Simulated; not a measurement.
The system is YN.

```
Y N
1.0
     0.00000    2.64799    2.64799
     2.64799    0.00000    2.64799
     2.64799    2.64799    0.00000
Y N
1 1
Direct
  0.00000 0.00000 0.00000
  0.25000 0.25000 0.25000
```

The cell comes from a database or a generator and needn't be the stable form of this composition.

Base run:

- Program: an electronic-structure code
- Functional: PBEsol
- Potentials or basis: built-in PAW
- Cutoff: 420 eV (not typed: the program's choice for these potentials)
- k mesh: 9 × 9 × 9
- Occupations: fermi-dirac, width 0.05 eV
- Spin: no spin polarisation

Its results: band gap on the k mesh 2.00 eV, indirect (least direct gap 2.25 eV); pressure -4.4 GPa.

Task: After a change of settings the same cell gave: band gap on the k mesh 2.10 eV, indirect (least direct gap 2.32 eV); pressure -1.1 GPa. Which change was it?
A. functional from PBEsol to RPBE
B. k mesh from 9 × 9 × 9 to 7 × 7 × 7; spin from no spin polarisation to spin-orbit coupling, no magnetisation; potential files from those of the base run to others of the same set
C. functional from PBEsol to PBE
D. functional from PBEsol to revPBE

Result: C.

PBE binds less tightly than PBEsol, so the same cell stands under more pressure.

Caveats: the k mesh misses the band edges, so the gap on the mesh is wider than the one along the path; the PAW data sets come from PBE, with cores solved anew for the run's functional, which leaves a small shift of forces and pressure (some runs).

Time and hardware: 7 timed runs behind this (inputs of 2 atoms) took 1.5 to 12 s of wall time each (median 2.8 s), on 2 threads of Arm Neoverse V1. Among them: PBE single point, 1.5 s; PBE band structure, 2.6 s; revPBE band structure, 2.8 s; RPBE band structure, 2.8 s; PBEsol band structure, 2.9 s; PBEsol band structure with spin-orbit coupling, 12 s. This isn't a like-for-like benchmark. The hosts were shared with other jobs. The program was a development build.
